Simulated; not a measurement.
Notes on AlClO

```yaml
crystal:
  lattice:
    - [3.60100, 0.00000, 0.00000]
    - [0.00000, 3.59105, 0.00000]
    - [0.00000, 0.00000, 7.62974]
  atoms:
    - { symbol: Al, position: [0.00000, 0.50000, 0.07000] }
    - { symbol: Al, position: [0.50000, 0.00000, 0.93000] }
    - { symbol: O, position: [0.00000, 0.00000, 0.94000] }
    - { symbol: O, position: [0.50000, 0.50000, 0.06000] }
    - { symbol: Cl, position: [0.00000, 0.00000, 0.30000] }
    - { symbol: Cl, position: [0.50000, 0.50000, 0.70000] }
```

Single point with r2SCAN, no spin polarisation. Cutoff 500 eV, PAW datasets, 7×7×4 Γ-centred k mesh, fermi-dirac filling (width 0.0927 eV).

- Electronic structure: The gap is 4.36 eV, indirect (the least direct gap found is 4.54 eV). A semilocal functional usually gives too small a gap.
- Formation energy: -2.32 eV an atom against the elements' usual phases (free molecules for gases, crystals otherwise, with no correction for O₂ or N₂), so it is bound against them; other compounds may still compete. Relaxing would lower it.
- Forces: The largest is on Al1 (and as large on other atoms): 2.95 eV/Å, components (0.00, 0.00, 2.95). It makes 92° with the line to a nearest neighbour, O4 at 1.80 Å.
- Band edges: Within 0.7 eV of the edges, the states project mainly on Cl p (88 %) below the gap and on Al s (52 %), O s (17 %) and Cl p (13 %) above it.
- Stress: The pressure is -4.0 GPa (compression positive), so with the atoms held at these fractions the cell would first shrink; the forces are large, so a full relaxation may end otherwise. The principal stresses -16.4, 0.6, 3.9 GPa differ, so its shape would change too.
- Charges: Bader charges in e: Al +2.56, Cl -0.80, O -1.76. In the mean Al gives up most and O takes most.

Origin: a database entry at a rescaled volume. Caveats: forces this large suggest misplaced atoms in the database entry; atoms or cell far from equilibrium.

The run behind this (6 atoms in its input) took 1.8 min of wall time on one thread (processor not recorded). The program was a development build.
